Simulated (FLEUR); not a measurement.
# CdO (Monteponite) (Fm-3m) in FLEUR: further runs, part 2 of 2

FLEUR MaX-R8.1 (patched build s14). Earlier steps stand in the parts before.

### 3 Equation of state, revPBE, 12.19 Å³/atom (volume scaled by 0.94)

Input file inp.xml:

```xml
<?xml version="1.0" encoding="UTF-8" standalone="no"?>
<fleurInput fleurInputVersion="0.39">
   <comment>
      CdO                                                                                                 
   </comment>
   <calculationSetup>
      <cutoffs Kmax="4.46" Gmax="13.8" GmaxXC="13.8" numbands="0"/>
      <scfLoop itmax="60" minDistance="0.00001" maxIterBroyd="15" imix="Anderson" alpha="0.05" precondParam="0.0" spinf="2.0"/>
      <coreElectrons ctail="T" frcor="F" kcrel="0" coretail_lmax="0"/>
      <xcFunctional name="rpbe" relativisticCorrections="F"/>
      <magnetism jspins="1"/>
      <soc l_soc="F" theta="0.0" phi="0.0" spav="F"/>
      <expertModes spex="0" secvar="F"/>
      <geometryOptimization l_f="F" forcealpha="1.0" forcemix="BFGS" epsdisp="0.00001" epsforce="0.00001"/>
      <ldaU l_linMix="F" mixParam="0.05" spinf="1.0"/>
   </calculationSetup>
   <cell>
      <bzIntegration valenceElectrons="26.0" mode="hist" fermiSmearingEnergy="0.00073499">
         <kPointListSelection listName="default-1"/>
         <!-- k-points included here -->
         <xi:include xmlns:xi="http://www.w3.org/2001/XInclude" href="kpts.xml"> </xi:include>
      </bzIntegration>
      <!-- symmetry operations included here -->
      <xi:include xmlns:xi="http://www.w3.org/2001/XInclude" href="sym.xml"> </xi:include>
      <bulkLattice scale="0.9795861087">
         <bravaisMatrix>
            <row-1>    0.0000000000000000     4.4399115297476994     4.4399115297476994</row-1>
            <row-2>    4.4399115297476994     0.0000000000000000     4.4399115297476994</row-2>
            <row-3>    4.4399115297476994     4.4399115297476994     0.0000000000000000</row-3>
         </bravaisMatrix>
      </bulkLattice>
   </cell>
   <atomSpecies>
      <species name="Cadmium (Cd)" element="Cd" atomicNumber="48">
         <mtSphere radius="2.42" gridPoints="823" logIncrement="0.016"/>
         <atomicCutoffs lmax="10" lnonsphr="8"/>
         <electronConfig flipSpins="F">
            <coreConfig>(1s1/2) (2s1/2) (2p1/2) (2p3/2) (3s1/2) (3p1/2) (3p3/2) (3d3/2) (3d5/2)</coreConfig>
            <valenceConfig>(4s1/2) (4p1/2) (4p3/2) (5s1/2) (4d3/2) (4d5/2)</valenceConfig>
         </electronConfig>
         <energyParameters s="5" p="5" d="4" f="4"/>
         <lo type="SCLO" l="0" n="4" eDeriv="0"/>
         <lo type="SCLO" l="1" n="4" eDeriv="0"/>
         <lo type="SCLO" l="1" n="4" eDeriv="1"/>
         <lo type="SCLO" l="2" n="4" eDeriv="2"/>
         <lo type="SCLO" l="3" n="4" eDeriv="2"/>
      </species>
      <species name="Oxygen (O)" element="O" atomicNumber="8">
         <mtSphere radius="1.57" gridPoints="537" logIncrement="0.02"/>
         <atomicCutoffs lmax="8" lnonsphr="6"/>
         <electronConfig flipSpins="F">
            <coreConfig>(1s1/2)</coreConfig>
            <valenceConfig>(2s1/2) (2p1/2) (2p3/2)</valenceConfig>
            <stateOccupation state="(2p1/2)" spinUp="0.666667" spinDown="0.666667"/>
            <stateOccupation state="(2p3/2)" spinUp="1.333333" spinDown="1.333333"/>
         </electronConfig>
         <energyParameters s="2" p="2" d="3" f="4"/>
         <lo type="SCLO" l="0" n="2" eDeriv="2"/>
         <lo type="SCLO" l="1" n="2" eDeriv="2"/>
         <lo type="SCLO" l="2" n="3" eDeriv="2"/>
      </species>
   </atomSpecies>
   <atomGroups>
      <atomGroup species="Cadmium (Cd)">
         <relPos label="                   1">.0000000000 .0000000000 .0000000000</relPos>
         <force calculate="T" relaxXYZ="TTT"/>
      </atomGroup>
      <atomGroup species="Oxygen (O)">
         <relPos label="                   2">1.000/2.000 1.000/2.000 1.000/2.000</relPos>
         <force calculate="T" relaxXYZ="TTT"/>
      </atomGroup>
   </atomGroups>
   <output dos="F" band="F" slice="F">
      <checks vchk="F" cdinf="F"/>
      <bandDOS minEnergy="-.5*Htr" maxEnergy="0.5*Htr" sigma="0.015" storeEVData="T"/>
      <vacuumDOS vacdos="F" integ="F" star="F" nstars="0" locx1="0.0" locy1="0.0" locx2="0.0" locy2="0.0" nstm="0" tworkf="0.0"/>
      <unfoldingBand unfoldBand="F" supercellX="1" supercellY="1" supercellZ="1"/>
      <plotting iplot="0" polar="F">
         <plot TwoD="T" vec1="  1.0  0.0  0.0" vec2="  0.0  1.0  0.0" vec3="  0.0  0.0  1.0" zero="  0.0  0.0  0.0" file="plot"/>
      </plotting>
      <chargeDensitySlicing numkpt="0" minEigenval="0.0" maxEigenval="0.0" nnne="0" pallst="F"/>
      <specialOutput eonly="F"/>
      <magneticCircularDichroism mcd="F" energyLo="-10.0" energyUp="0.0"/>
   </output>
  <!-- We include the file relax.xml here to enable relaxations (see documentation) -->
  <xi:include xmlns:xi="http://www.w3.org/2001/XInclude" href="relax.xml"> <xi:fallback/> </xi:include>
</fleurInput>
```

Potentials or basis: all-electron, FLAPW.

Started as:

```
$ inpgen -f crystal.txt -profile fastHighL
$ # inp.xml edited to the form shown
$ fleur
```

The program printed:

```text
Welcome to FLEUR        (www.flapw.de)
      MaX-Release 8.1          (www.max-centre.eu)

 ========== k-point set info ==========
 Selected k-point list: default-1
 k-point list type: mesh
 10 x 10 x 10
 Number of k points: 47

 ------------Calculation Setup---------------------------
 Number of OMP-threads    :            1
 Number of basis functions:          332
 Approximate size of matrices (H+S) per k-point:         0.002 GB
 --------------------------------------------------------
 Iteration:     1   Distance:      25.06450820 me/bohr^3
 Iteration:     2   Distance:      20.95857044 me/bohr^3
 Iteration:     3   Distance:       7.15758463 me/bohr^3
 Iteration:     4   Distance:       5.86481859 me/bohr^3
 Iteration:     5   Distance:       2.38477117 me/bohr^3
 Iteration:     6   Distance:       0.43472674 me/bohr^3
 Iteration:     7   Distance:       0.38739818 me/bohr^3
 Iteration:     8   Distance:       0.06121133 me/bohr^3
 Iteration:     9   Distance:       0.03869300 me/bohr^3
 Iteration:    10   Distance:       0.00663197 me/bohr^3
 Iteration:    11   Distance:       0.00645249 me/bohr^3
 Iteration:    12   Distance:       0.00074539 me/bohr^3
 Iteration:    13   Distance:       0.00034965 me/bohr^3
 Iteration:    14   Distance:       0.00006416 me/bohr^3
 Iteration:    15   Distance:       0.00000437 me/bohr^3

 ********************************************************************
 Run finished successfully
 Stop message:
   all done
 ********************************************************************
```

out.xml (last iteration):

```text
<iteration numberForCurrentRun="   15" overallNumber="   15">
         <energyParameters units="Htr">
            <atomicEP atomType="1" spin="1" branch="5s" branchLowest="-3.39" branchHighest="1.56" value="0.1960471797"/>
            <atomicEP atomType="1" spin="1" branch="5p" branchLowest="-1.95" branchHighest="2.26" value="0.3521466131"/>
            <atomicEP atomType="1" spin="1" branch="4d" branchLowest="-13.95" branchHighest="0.18" value="0.0594890915"/>
            <atomicEP atomType="1" spin="1" branch="4f" branchLowest="-9.99" branchHighest="2.33" value="0.6649980201"/>
            <loAtomicEP atomType="1" spin="1" branch="4s" branchLowest="-26.46" branchHighest="-3.39" value="-3.3985996167"/>
            <loAtomicEP atomType="1" spin="1" branch="4p" branchLowest="-21.57" branchHighest="-1.95" value="-1.9717663240"/>
            <loAtomicEP atomType="1" spin="1" branch="4p" branchLowest="-21.57" branchHighest="-1.95" value="-1.9717663240"/>
            <loAtomicEP atomType="1" spin="1" branch="4d" branchLowest="-13.95" branchHighest="0.18" value="0.0495847113"/>
            <loAtomicEP atomType="1" spin="1" branch="4f" branchLowest="-9.99" branchHighest="2.33" value="0.6649960798"/>
            <atomicEP atomType="2" spin="1" branch="2s" branchLowest="-18.27" branchHighest="0.48" value="-0.3522885462"/>
[... 75 lines left out ...]
            <FockExchangeEnergyCore value="0.0000000000"/>
            <atomTypeDependentContributions atomType="1">
               <electronNucleiInteractionDifferentMTs value="6776.1224379622"/>
               <MadelungTerm value="-24.0797049858"/>
            </atomTypeDependentContributions>
            <atomTypeDependentContributions atomType="2">
               <electronNucleiInteractionDifferentMTs value="87.8848218375"/>
               <MadelungTerm value="-3.7476609497"/>
            </atomTypeDependentContributions>
            <tkbTimesEntropy value="0.0000058174"/>
            <freeEnergy value="-5671.5372355176"/>
            <extrapolationTo0K value="-5671.5372326089"/>
         </totalEnergy>
         <densityConvergence units="me/bohr^3">
            <chargeDensity spin="1" distance="0.0000043681"/>
         </densityConvergence>
      </iteration>
```

Run time: 16 s. Hardware: 1 thread of Intel Xeon 6975P-C (Granite Rapids), shared host; peak memory 0.05 GiB.

What came out:

```yaml
Free_energy: -154330.3903 eV
Band_gap_on_the_k_mesh: none (metal or under the smearing width)
Valence_electrons_inside_the_program's_atomic_spheres: Cd 18.29; O 5.03 (radii Cd 2.42, O 1.57 bohr)
```

### 4 Equation of state, revPBE, 12.45 Å³/atom (volume scaled by 0.96)

inp.xml: that of step 3 with these lines changed.

```diff
@@ -24,3 +24,3 @@
       <xi:include xmlns:xi="http://www.w3.org/2001/XInclude" href="sym.xml"> </xi:include>
-      <bulkLattice scale="0.9795861087">
+      <bulkLattice scale="0.9864848297">
          <bravaisMatrix>
```

Started as:

```
$ inpgen -f crystal.txt -profile fastHighL
$ # inp.xml edited to the form shown
$ fleur
```

Run time: 17 s. Hardware: 1 thread of Intel Xeon 6975P-C (Granite Rapids), shared host; peak memory 0.05 GiB.

Results (log left out):

* Free energy: -154330.4498 eV
* Band gap on the k mesh: none (metal or under the smearing width)
* Valence electrons inside the program's atomic spheres: Cd 18.26; O 5.02 (radii Cd 2.42, O 1.57 bohr)

### 5 Equation of state, revPBE, 12.97 Å³/atom

inp.xml: that of step 4 with these lines changed.

```diff
@@ -24,3 +24,3 @@
       <xi:include xmlns:xi="http://www.w3.org/2001/XInclude" href="sym.xml"> </xi:include>
-      <bulkLattice scale="0.9864848297">
+      <bulkLattice scale="1.0000000000">
          <bravaisMatrix>
```

Started as:

```
$ inpgen -f crystal.txt -profile fastHighL
$ # inp.xml edited to the form shown
$ fleur
```

It took 18 s on 1 thread of Intel Xeon 6975P-C (Granite Rapids), shared host; peak memory 0.06 GiB.

The run converged. Its results:

```
Free energy                                           : -154330.5323 eV
Band gap on the k mesh                                : none (metal or under the smearing width)
Valence electrons inside the program's atomic spheres : Cd 18.22; O 4.99 (radii Cd 2.42, O 1.57 bohr)
```

### 6 Equation of state, revPBE, 13.49 Å³/atom (volume scaled by 1.04)

inp.xml: that of step 5 with these lines changed.

```diff
@@ -24,3 +24,3 @@
       <xi:include xmlns:xi="http://www.w3.org/2001/XInclude" href="sym.xml"> </xi:include>
-      <bulkLattice scale="1.0000000000">
+      <bulkLattice scale="1.0131594038">
          <bravaisMatrix>
```

Potentials or basis: all-electron, FLAPW.

Started as:

```
$ inpgen -f crystal.txt -profile fastHighL
$ # inp.xml edited to the form shown
$ fleur
```

It took 19 s on 1 thread of Intel Xeon 6975P-C (Granite Rapids), shared host; peak memory 0.05 GiB.

The run converged. Its results:

| Property | Result |
| --- | --- |
| Free energy | -154330.5734 eV |
| Band gap on the k mesh | none (metal or under the smearing width) |
| Valence electrons inside the program's atomic spheres | Cd 18.19; O 4.97 (radii Cd 2.42, O 1.57 bohr) |

### 7 Equation of state, revPBE, 13.75 Å³/atom (volume scaled by 1.06)

inp.xml: that of step 6 with these lines changed.

```diff
@@ -24,3 +24,3 @@
       <xi:include xmlns:xi="http://www.w3.org/2001/XInclude" href="sym.xml"> </xi:include>
-      <bulkLattice scale="1.0131594038">
+      <bulkLattice scale="1.0196128224">
          <bravaisMatrix>
```

Started as:

```
$ inpgen -f crystal.txt -profile fastHighL
$ # inp.xml edited to the form shown
$ fleur
```

Wall time 20 s (1 thread of Intel Xeon 6975P-C (Granite Rapids), shared host); peak memory 0.05 GiB.

The run converged. Its results:

```
Free energy                                           : -154330.5808 eV
Band gap on the k mesh                                : none (metal or under the smearing width)
Valence electrons inside the program's atomic spheres : Cd 18.17; O 4.96 (radii Cd 2.42, O 1.57 bohr)
```

### 8 Equation of state, revPBE

Potentials or basis: all-electron, FLAPW.

This step only gathers the single runs of the series.

What came out:

| Item | Value |
| --- | --- |
| Equilibrium volume | 13.86 Å³/atom (rough: see the caveat) |
| Bulk modulus | 122 GPa (rough) |

Energy against volume, from the lowest point:
```
volume (Å³/atom)  energy (meV/atom)
          12.191              95.22
          12.451              65.49
          12.970              24.24
          13.488               3.69
          13.748               0.00
```

Caveat: the minimum lies near or beyond the end of the volumes run.
